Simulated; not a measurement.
# Varying the input for GaIr

The reference input for the program (plane-wave DFT with PAW):

```yaml
crystal:
  lattice:
    - [3.004, 0.0, 0.0]
    - [0.0, 3.004, 0.0]
    - [0.0, 0.0, 3.004]
  atoms:
    - { symbol: Ga, position: [0.0, 0.0, 0.0] }
    - { symbol: Ir, position: [0.5, 0.5, 0.5] }
basis:
  ecutwfc: 420
kpoints:
  mp_grid: { grid: [6, 6, 6] }
hamiltonian:
  xc: pbe
scf:
  occupations: { method: gaussian, width: 0.1 }
output:
  forces: true
  stress: true
  eigenvalues: true
```

Command:

```bash
dft run input.yaml --threads 1 --pin off --max-ram 1331MiB --backend cpu --events-out ev --progress --plain --runs-dir out
```

The run converges in 6 SCF iterations on 20 irreducible k-points: pressure 13.07 GPa, no gap.

The inputs are trials, many of them unsound on purpose. Their numbers show the effect of the settings and aren't properties of the material. Each trial's input is given as a difference from the reference's; energies are extrapolated to zero smearing where there is one, and pressure is positive in compression. Charged cells sit in a uniform background, and their pressures hang on that convention.

Problem. Trial 1:

```diff
 basis:
-  ecutwfc: 420
+  ecutwfc: "15 Ha"
+  ecutrho_ratio: 10
```

What happens?

Solution. The run converges in 6 SCF iterations on 20 irreducible k-points: energy 0.39 meV per atom above the reference, pressure 13.08 GPa, no gap. It warns that the cutoff lies under the recommended one, 420 eV for these potentials.

Problem. Trial 2:

```diff
 crystal:
+  symmetry: { detect: false }
 kpoints:
-  mp_grid: { grid: [6, 6, 6] }
+  mp_grid: { grid: [2, 2, 2], shift: [0, 0, 0.5] }
 scf:
+  max_iter: 80
+  convergence: { dr2_threshold: "1e-10 eV" }
```

What happens?

Solution. The run converges in 11 SCF iterations on 4 irreducible k-points: energy 660 meV per atom above the reference, pressure 26.34 GPa, no gap.

Problem. Trial 3 (origin moved):

```diff
 crystal:
   atoms:
-    - { symbol: Ga, position: [0.0, 0.0, 0.0] }
-    - { symbol: Ir, position: [0.5, 0.5, 0.5] }
+    - { symbol: Ga, position: [0.032, 0.722, 0.347] }
+    - { symbol: Ir, position: [0.532, 1.222, 0.847] }
 kpoints:
-  mp_grid: { grid: [6, 6, 6] }
+  mp_grid: { grid: [1, 3, 7] }
```

How does this run end?

Solution. The run converges in 7 SCF iterations on 8 irreducible k-points: energy 837 meV per atom below the reference, pressure 8.46 GPa, gap on the sampled k-points 0.85 eV (the reference is a metal, so it comes from the sampling or the changed settings). It warns that the mesh lowers the symmetry.

Problem. Trial 4 (one atom moved):

```diff
 crystal:
   atoms:
-    - { symbol: Ir, position: [0.5, 0.5, 0.5] }
+    - { symbol: Ir, position: [0.5, 0.516644474, 0.5] }
 kpoints:
-  mp_grid: { grid: [6, 6, 6] }
+  mp_grid: { grid: [2, 2, 2] }
 hamiltonian:
-  xc: pbe
+  xc: lda
 scf:
-  occupations: { method: gaussian, width: 0.1 }
+  occupations: { method: cold, width: 0.25 }
 output:
-  stress: true
+  stress: false
```

How does this run end?

Solution. The run converges in 7 SCF iterations on 6 irreducible k-points: largest force 0.505 eV/Å, no gap.

Problem. Trial 5:

```diff
 hamiltonian:
-  xc: pbe
+  xc: pw92
 scf:
-  occupations: { method: gaussian, width: 0.1 }
+  occupations: { method: tetrahedron }
```

What happens?

Solution. The run converges in 6 SCF iterations on 20 irreducible k-points: pressure -0.94 GPa, no gap. It warns that the printed bands weren't solved further after the SCF; that forces and stress under tetrahedra may miss the energy's slope.

Problem. Trial 6:

```diff
 crystal:
   atoms:
-    - { symbol: Ga, position: [0.0, 0.0, 0.0] }
+    - { symbol: Ga, position: [0.0, 0.016644474, 0.0] }
+total_charge: -0.1
 basis:
-  ecutwfc: 420
+  ecutwfc: 310
 kpoints:
-  mp_grid: { grid: [6, 6, 6] }
+  mp_grid: { grid: [2, 2, 2] }
 hamiltonian:
+  hubbard: { sites: [{ species: Ga, l: d, u_eff: 2.6 }] }
+  pseudopotentials: { kind: nc }
 scf:
-  occupations: { method: gaussian, width: 0.1 }
+  occupations: { method: cold, width: 0.0039 }
+  algorithm: fast
+  max_iter: 66
```

What happens?

Solution. The program refuses the input:

```text
Error: YAML parse error: error: line 20 column 14: unknown variant `fast`, expected one of auto, density_mixing, direct_min
```

Next try, with these keys changed back:

```diff
 scf:
-  algorithm: fast
```

The run converges in 19 SCF iterations on 6 irreducible k-points: pressure 3.23 GPa (with the neutralising background of the charged cell) (unreliable at so low a cutoff), largest force 1.060 eV/Å (unreliable too), no gap. It warns that the cutoff lies under the recommended one, 1088 eV for these potentials; that the count of filled bands differs between k-points. Under a U the state reached may not be the lowest.

Problem. Trial 7:

```diff
 basis:
-  ecutwfc: 420
+  ecutwfc: "12 Ha"
 kpoints:
-  mp_grid: { grid: [6, 6, 6] }
+  mp_grid: { kspacing: 0.76 }
 hamiltonian:
-  xc: pbe
+  xc: pbesol
 scf:
+  convergence: { dr2_threshold: tight }
+  max_iter: 97
+magnetization:
+  spin_polarized: true
+  initial_magnetization: 3.0
+  spin_locking: { lock_magnetization: hard }
```

How does this run end?

Solution. The program refuses the input:

```text
Error: YAML parse error: error: line 17 column 33: expected `<number> [<unit>]`, got `tight`
```

Next try, with these keys changed back:

```diff
 scf:
-  convergence: { dr2_threshold: tight }
```

The run converges in 9 SCF iterations on 4 irreducible k-points: pressure 49.99 GPa, no gap, cell moment 3.00 μB. It warns that the cutoff lies under the recommended one, 420 eV for these potentials; that an atom started with the most moment that its open shells hold, not with the one typed; that the SCF threshold is loose for the stress.

Problem. Trial 8:

```diff
 basis:
-  ecutwfc: 420
+  ecutwfc: 60
 kpoints:
-  mp_grid: { grid: [6, 6, 6] }
+  mp_grid: { grid: [6, 3, 2] }
 scf:
+  max_iter: 61
```

What happens?

Solution. It warns that the cutoff lies under the recommended one, 420 eV for these potentials; that the mesh lowers the symmetry. The SCF settles after 13 iterations, but the program refuses the result:

```text
Error: refused after 13 iterations: one_centre_occupation = 2.41e0 (threshold 2.00e0); read on the Ir atom at site 1 (counted from 0), in its partial waves of l = 1. The loop had accepted its state. The figure is how many electrons the atom's PAW partial-wave expansion lays in one spin orbital inside its sphere …
```

Next try, with these keys changed back:

```diff
 basis:
-  ecutwfc: 60
+  ecutwfc: 420
```

The run converges in 7 SCF iterations on 16 irreducible k-points: energy 325 meV per atom above the reference, pressure 20.59 GPa, no gap. It warns that the mesh lowers the symmetry.

Run times: 10 of the runs behind this (inputs of 2 atoms; 1 unconverged or failed) lasted 1.9 to 3.5 s of wall time each (median 2.6 s), on one thread (processor not recorded). Of these: PBE single point (5 runs), 1.9 to 3.2 s each; LDA single point (2 runs), 2.2 to 3.5 s each; PBE+U single point, 2.9 s; PBEsol single point, 3.5 s. Each time covers all that its run computed. The program was a development build.
